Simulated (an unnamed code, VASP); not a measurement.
# One calculation of Nb2N, two programs

The input INCAR:

```
SYSTEM = Nb2N
  ALGO = Normal
  EDIFF = 1E-6
  EDIFFG = -0.01
  ENCUT = 600
  GGA = RP
  IBRION = 2
  ISIF = 3
  ISMEAR = -1
  IVDW = 12
  LASPH = .True.
  LCHARG = .False.
  LREAL = .False.
  LWAVE = .False.
  NELM = 80
  NSW = 40
  PREC = Accurate
  SIGMA = 0.05
```

File KPOINTS:

```
k-points
0
Gamma
  10 10 6
  0 0 0
```

POSCAR

```
Nb2N
1.0
    3.1574200603      0.0000000000      0.0000000000
   -1.5787100301      2.7344059826      0.0000000000
    0.0000000000      0.0000000000      4.8566930000
Nb N
2 1
Direct
    0.3333333333      0.6666666667      0.7475800000
    0.6666666667      0.3333333333      0.2524200000
    0.0000000000      0.0000000000      0.5000000000
```

File input.yaml:

```yaml
crystal:
  lattice:
    - [3.1574200603, 0.0, 0.0]
    - [-1.5787100301, 2.7344059826, 0.0]
    - [0.0, 0.0, 4.856693]
  atoms:
    - { symbol: Nb, position: [0.3333333333, 0.6666666667, 0.74758] }
    - { symbol: Nb, position: [0.6666666667, 0.3333333333, 0.25242] }
    - { symbol: "N", position: [0.0, 0.0, 0.5] }
hamiltonian:
  xc: rpbe
  pseudopotentials: { kind: paw }
  dispersion: d3bj
kpoints:
  mp_grid: { grid: [10, 10, 6] }
scf:
  occupations: { method: fermi_dirac, width: 0.05 }
output:
  forces: true
  stress: true
  eigenvalues: true
relax:
  f_tol: 0.01
  max_steps: 40
  cell: { stress_tol: 0.05 }
```

The cell comes from a database or a generator and needn't be the stable form of this composition.

Alike in both runs: task relaxation of cell and atoms; functional RPBE; dispersion D3(BJ); k mesh 10 × 10 × 6; occupations fermi-dirac, width 0.05 eV; no spin polarisation.

|  | VASP | unnamed code |
| --- | --- | --- |
| version | VASP 6.6.1 | unnamed code |
| potentials or method | VASP PAW PBE potentials, release 64 (Nb_sv, N) | unnamed-code PAW |
| plane-wave cutoff (eV) | 600 | 420 |
| valence electrons in the cell | 31 | 31 |

The unnamed code gave:

```
gap on the k mesh at the Fermi level, each at its own relaxed structure (eV) : none
relaxed volume (Å³/atom)                                                     : 11.87
relaxed cell length with the largest relative difference (Å)                 : 4.676
energy change over the relaxation (meV/atom)                                 : -314
```

Task: What did VASP give for the same quantities?

Result: gap on the k mesh at the Fermi level, each at its own relaxed structure (eV): none; relaxed volume (Å³/atom): 11.84; relaxed cell length with the largest relative difference (Å): 4.672; energy change over the relaxation (meV/atom): -322.

A gap of «none» marks a metal or a gap that the smearing closes.

Caveats: the volume moved by over 15 %; pairwise dispersion overbinds metals, which lowers pressure and volume; the PAW data sets were made with another functional, which shifts forces and pressure a little (VASP); the plane-wave basis is chosen anew once the cell has moved, so the energies of steps on either side of that aren't comparable (unnamed code); the PAW data sets come from PBE, with cores solved anew for the run's functional, which leaves a small shift of forces and pressure (unnamed code).

Run times:

|  | VASP | unnamed code |
| --- | --- | --- |
| wall time | not given | 13 s |
| run on | 1 core | 2 threads |
| processor | Intel Xeon Platinum 8488C (Sapphire Rapids) | Arm Neoverse V2 |
| launch command | `mpirun -np 1 vasp_std > vasp.out` | `dft run input.yaml --threads 2 --pin off --max-ram 5632MiB --backend cpu --events-out ev --progress --plain --runs-dir out` |

Each time is that of a single run on a host shared with other jobs, which can slow it. The unnamed code's time covers its whole relaxation, of 9 steps. The unnamed code was a development build. These times show the scale of the cost.
